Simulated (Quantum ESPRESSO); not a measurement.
The system is MnRh.

```xyz
2
Lattice="3.0440 0.0000 0.0000 0.0000 3.0440 0.0000 0.0000 0.0000 3.0440" Properties=species:S:1:pos:R:3 pbc="T T T"
Rh    1.5220    1.5220    1.5220
Mn    0.0000    0.0000    0.0000
```

Base run:

```yaml
Program: Quantum ESPRESSO 7.5
Functional: PBEsol
Potentials_or_basis: GBRV 1.5 PBEsol
Cutoff: 612 eV
Density_cutoff: 4898 eV
k_mesh: 9 × 9 × 9
Occupations: fermi-dirac, width 0.05 eV
Spin: no spin polarisation
```

Its results: band gap on the k mesh none (metal or under the smearing width); pressure -27.5 GPa.

Task: The run is repeated on the same cell with these changes: spin from no spin polarisation to collinear spin, ferromagnetic start. What comes out?

Result: Band gap on the k mesh none (metal or under the smearing width); pressure -10.0 GPa; net moment 4.08 μB per cell; site moments Rh +0.50; Mn +3.48 μB.

Of two timed runs behind this (PBEsol single point; inputs of 2 atoms), the shorter took 9.3 s of wall time and the longer 17 s, on 2 MPI ranks of Arm Neoverse V1. The hosts were shared with other jobs, which can slow a run.
